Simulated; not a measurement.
## MgTe: the effect of functional

The system is MgTe.

```
CELL_PARAMETERS angstrom
4.48966 0.00000 0.00000
-2.24483 3.88816 0.00000
0.00000 0.00000 7.28080
ATOMIC_POSITIONS crystal
Te 0.66667 0.33333 0.88500
Te 0.33333 0.66667 0.38500
Mg 0.66667 0.33333 0.50000
Mg 0.33333 0.66667 0.00000
```

The cell isn't the ideal one: volume scaled by 0.98.

Alike in all runs:

```yaml
Program: an electronic-structure code
Task: single point
Potentials_or_basis: all-electron LAPW, scalar-relativistic
Basis_error_allowed: 0.002 eV/atom
k_mesh: 7 × 7 × 4
Occupations: fermi-dirac, width 0.05 eV
Spin: no spin polarisation
```

Q: One run gave: gap on the mesh 2.53 eV; pressure 2.0 GPa; largest force 0.24 eV/Å. Which functional did it use?
A. r2SCAN
B. PBEsol
C. LDA

A: B.

```tsv
functional	cutoff	gap on the mesh (eV)	pressure (GPa)	largest force (eV/Å)
LDA	196 eV (chosen from the basis error)	2.41	0.7	0.23
PBEsol	196 eV (chosen from the basis error)	2.53	2.0	0.24
r2SCAN	195 eV (chosen from the basis error)	3.38	2.7	0.25
```

Caveats: spin-orbit coupling is left out, which moves the levels of the heavy elements; an odd mesh through Γ misses points on the zone boundary, where band edges often lie (some runs).

Wall time of the runs with 4 atoms in the input: PBEsol single point, 19 s; LDA single point, 19 s; r2SCAN single point, 23 s. They ran on 2 threads of Arm Neoverse V1. This isn't a like-for-like benchmark. The hosts were shared, so the times are rough. The program was a development build.
